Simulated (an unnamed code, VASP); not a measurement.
**TiNi: VASP beside the unnamed code**

INCAR

```
SYSTEM = TiNi
ALGO = Normal
EDIFF = 1E-6
ENCUT = 520
GGA = PE
ISIF = 2
ISMEAR = 0
ISPIN = 2
LASPH = .TRUE.
LCHARG = .FALSE.
LMAXMIX = 4
LORBIT = 11
LREAL = .FALSE.
LWAVE = .FALSE.
MAGMOM = 0 2
NBANDS = 22
NELM = 150
PREC = Accurate
SIGMA = 0.1
```

File KPOINTS:

```
k-points
0
G
  6 6 6
  0 0 0
```

The input POSCAR:

```
TiNi
1.0
    2.9880661300      0.0000000000      0.0000000000
    0.0000000000      2.9880661300      0.0000000000
    0.0000000000      0.0000000000      2.9880661300
Ti Ni
1 1
Direct
    0.5000000000      0.5000000000      0.5000000000
    0.0000000000      0.0000000000      0.0000000000
```

Input for the unnamed code:

```yaml
crystal:
  lattice:
    - [2.98806613, 0.0, 0.0]
    - [0.0, 2.98806613, 0.0]
    - [0.0, 0.0, 2.98806613]
  atoms:
    - { symbol: Ti, position: [0.5, 0.5, 0.5] }
    - { symbol: Ni, position: [0.0, 0.0, 0.0], spin: 2.0 }
basis:
  ecutwfc: 420
kpoints:
  mp_grid: { grid: [6, 6, 6] }
hamiltonian:
  xc: pbe
scf:
  occupations: { method: gaussian, width: 0.1 }
  lower_state_search: "off"
output:
  forces: true
  stress: true
  eigenvalues: true
  populations: true
magnetization:
  spin_polarized: true
```

The cell comes from a database or a generator and needn't be the stable form of this composition.

Alike in both runs: task single point; functional PBE; k mesh 6 × 6 × 6; occupations gaussian, width 0.1 eV; collinear spin.

|  | VASP | unnamed code |
| --- | --- | --- |
| version | VASP 6.6.1 | unnamed code |
| potentials or method | VASP PAW PBE potentials, release 64 (Ti_sv, Ni) | scalar-relativistic, plane waves, PAW |
| plane-wave cutoff (eV) | 520 | 420 |
| valence electrons in the cell | 22 | 30 |

|  | VASP | unnamed code | unnamed code less VASP |
| --- | --- | --- | --- |
| gap on the k mesh at the Fermi level (eV) | none | none | - |
| pressure (GPa) | 3.9 | 4.1 | +0.20 |
| net moment per atom (μB) | 0.31 | 0.31 | 0.000 |
| size of the moment on the site where the two differ most (μB) | 0.32 | 0.29 | -0.025 |

Site moments also hang on the region over which each program counts them. A gap of «none» marks a metal or a gap that the smearing closes. The two sets of potentials don't hold the same shells in valence.

Time and hardware:

- unnamed code: 2.8 s of wall time on 1 thread of an Arm Neoverse V1, started by `dft run input.yaml --threads 1 --pin off --max-ram 2560MiB --backend cpu --events-out ev --progress --plain --runs-dir out`.

Each run was timed once on a shared host, so it is rough. A time includes anything else that the run computed. The unnamed code was a development build. These times show the scale of the cost.
